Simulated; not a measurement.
A first try at a single point of La2O3 (distorted cell), using the Python package of the program (0.2.0).

`run_scf.py`
```python
"""Self-consistent field of La2O3 at the given structure with displaced atoms."""

from dataclasses import dataclass

import dft as az
from pymatgen.core import Lattice, Structure
from pymatgen.core import Structure
from pymatgen.io.ase import AseAtomsAdaptor


@dataclass(frozen=True)
class RunConfig:
    kmesh: tuple[int, ...] = (4, 4, 2)
    xc: str = "pbesol"
    scf_tol: float = 1e-08
    max_scf: int = 90
    cutoff_ev: int = 80


cfg = RunConfig()


def main() -> None:
    pmg_structure = Structure(
        Lattice([(3.93078, 0.0, 0.0), (-1.96539, 3.40415, 0.0), (0.0, 0.0, 6.11195)]),
        ["La", "La", "O", "O", "O"],
        [
            (0.70381, 0.3688, 0.73288),
            (0.32181, 0.69003, 0.23777),
            (0.66619, 0.27922, 0.3598),
            (0.3368, 0.65545, 0.62738),
            (0.99074, 0.99461, 0.02459),
        ],
    )
    xtal = az.Crystal.from_ase(AseAtomsAdaptor.get_atoms(pmg_structure))

    # settings of the run
    setup = (
        xtal.calculation()
        .kpoints(mesh=cfg.kmesh, center="gamma")
        .occupations(az.OccupationsMethod.FIXED)
        .functional(cfg.xc)
        .pseudopotentials("paw")
        .scf(tolerance=cfg.scf_tol, max_iterations=cfg.max_scf)
        .basis(cfg.cutoff_ev)
    )
    out = setup.run()
    data = out.report

    for key in ("converged", "n_iterations", "n_electrons", "n_kpoints", "n_pw", "n_symmetry_ops", "free_energy_ev", "fermi_energy_ev"):
        print(f"{key:18s} {data[key]}")

    print(setup.to_yaml())

    final = Structure(out.lattice.cell_ang, [s.symbol for s in out.lattice.sites], [s.position_frac for s in out.lattice.sites])
    print(final.to(fmt="poscar"))


if __name__ == "__main__":
    main()
```

```console
$ python run_scf.py
DeckWarning: basis.ecutwfc = 80 eV is below the records' recommended 420 eV, and the density's cutoff is lower with it unless basis.ecutrho_ratio is high enough to keep the records' density cutoff: compare with a run at a higher cutoff
DeckWarning: basis.ecutrho_ratio 4 (ecutrho = 320 eV, dense FFT grid 12×12×18): the grid does not resolve the core-correction charge of O (measure 0.64 e/Å^2.5), La (0.54); warned from 0.08. The energy and each atom's force then go with where the atoms sit on [...]
RunWarning: iter 1: σ=0 fill of 20 bands saw a band overlap (occupied 17.9249 eV > unoccupied 15.7612 eV) — on an unconverged iterate often a transient of an unconverged empty band; one that stands at the close is told there (band_overlap_at_count); if the [...]
converged          True
n_iterations       9
n_electrons        40.0
n_kpoints          20
n_pw               135
n_symmetry_ops     1
free_energy_ev     -13791.851009840384
fermi_energy_ev    12.75475152460487
crystal:
  lattice:
    - [3.93078, 0.0, 0.0]
    - [-1.96539, 3.40415, 0.0]
    - [0.0, 0.0, 6.11195]
  atoms:
    - { symbol: La, position: [0.7038099999999999, 0.3688, 0.7328799999999999] }
    - { symbol: La, position: [0.32181, 0.6900299999999999, 0.23777] }
    - { symbol: O, position: [0.66619, 0.27922, 0.3598] }
    - { symbol: O, position: [0.3368, 0.6554500000000001, 0.62738] }
    - { symbol: O, position: [0.9907400000000001, 0.99461, 0.02459] }
basis:
  ecutwfc: 80.0
kpoints:
  mp_grid:
    grid: [4, 4, 2]
    shift: [0.0, 0.0, 0.0]
hamiltonian:
  xc: pbesol
  pseudopotentials:
    kind: paw
scf:
  max_iter: 90
  convergence:
    dr2_threshold: 1.0e-08
  occupations:
    method: fixed

La2 O3
1.0
   3.9307799999999999    0.0000000000000000    0.0000000000000000
  -1.9653900000000000    3.4041500000000000    0.0000000000000000
   0.0000000000000000    0.0000000000000000    6.1119500000000002
La O
2 3
direct
   0.7038099999999999    0.3688000000000000    0.7328799999999999 La
   0.3218100000000000    0.6900299999999999    0.2377700000000000 La
   0.6661899999999999    0.2792200000000000    0.3598000000000000 O
   0.3368000000000000    0.6554500000000001    0.6273800000000000 O
   0.9907400000000001    0.9946100000000000    0.0245900000000000 O
```
(Warnings from the package without file and line, shortened.)

No error stopped it. What is wrong with the input all the same?

The fault: the plane-wave cutoff is far below what the potentials need. Mended:

```diff
--- before
+++ after
@@ -16,3 +16,3 @@
     max_scf: int = 90
-    cutoff_ev: int = 80
+    cutoff_ev: int = 420
```

The mended script runs so:

```console
$ python run_scf.py
converged          True
n_iterations       9
n_electrons        40.0
n_kpoints          20
n_pw               1641
n_symmetry_ops     1
free_energy_ev     -14014.215398412349
fermi_energy_ev    9.619311547396988
crystal:
  lattice:
    - [3.93078, 0.0, 0.0]
    - [-1.96539, 3.40415, 0.0]
    - [0.0, 0.0, 6.11195]
  atoms:
    - { symbol: La, position: [0.7038099999999999, 0.3688, 0.7328799999999999] }
    - { symbol: La, position: [0.32181, 0.6900299999999999, 0.23777] }
    - { symbol: O, position: [0.66619, 0.27922, 0.3598] }
    - { symbol: O, position: [0.3368, 0.6554500000000001, 0.62738] }
    - { symbol: O, position: [0.9907400000000001, 0.99461, 0.02459] }
basis:
  ecutwfc: 420.0
kpoints:
  mp_grid:
    grid: [4, 4, 2]
    shift: [0.0, 0.0, 0.0]
hamiltonian:
  xc: pbesol
  pseudopotentials:
    kind: paw
scf:
  max_iter: 90
  convergence:
    dr2_threshold: 1.0e-08
  occupations:
    method: fixed

La2 O3
1.0
   3.9307799999999999    0.0000000000000000    0.0000000000000000
  -1.9653900000000000    3.4041500000000000    0.0000000000000000
   0.0000000000000000    0.0000000000000000    6.1119500000000002
La O
2 3
direct
   0.7038099999999999    0.3688000000000000    0.7328799999999999 La
   0.3218100000000000    0.6900299999999999    0.2377700000000000 La
   0.6661899999999999    0.2792200000000000    0.3598000000000000 O
   0.3368000000000000    0.6554500000000001    0.6273800000000000 O
   0.9907400000000001    0.9946100000000000    0.0245900000000000 O
```

Reading the output:
- Total energies depend on the potentials; only differences at equal settings carry meaning. A total without «per atom» is that of the cell as typed.
- The Fermi level of a run with fixed occupations marks the highest occupied state on its mesh, not mid-gap.
- Energy and stress may still move on a finer k-point mesh.
- Only differences from the Fermi energy are physical; the zero of the scale is a convention.
- The cell is a database structure, distorted on purpose.
- Run time: 5.8 s on 1 thread of Intel(R) Xeon(R) Platinum 8259CL CPU @ 2.50GHz (Skylake/Cascade Lake) (shared host), peak memory 0.45 GiB.

(Lines on the test bed's own set-up are left out of the output.)
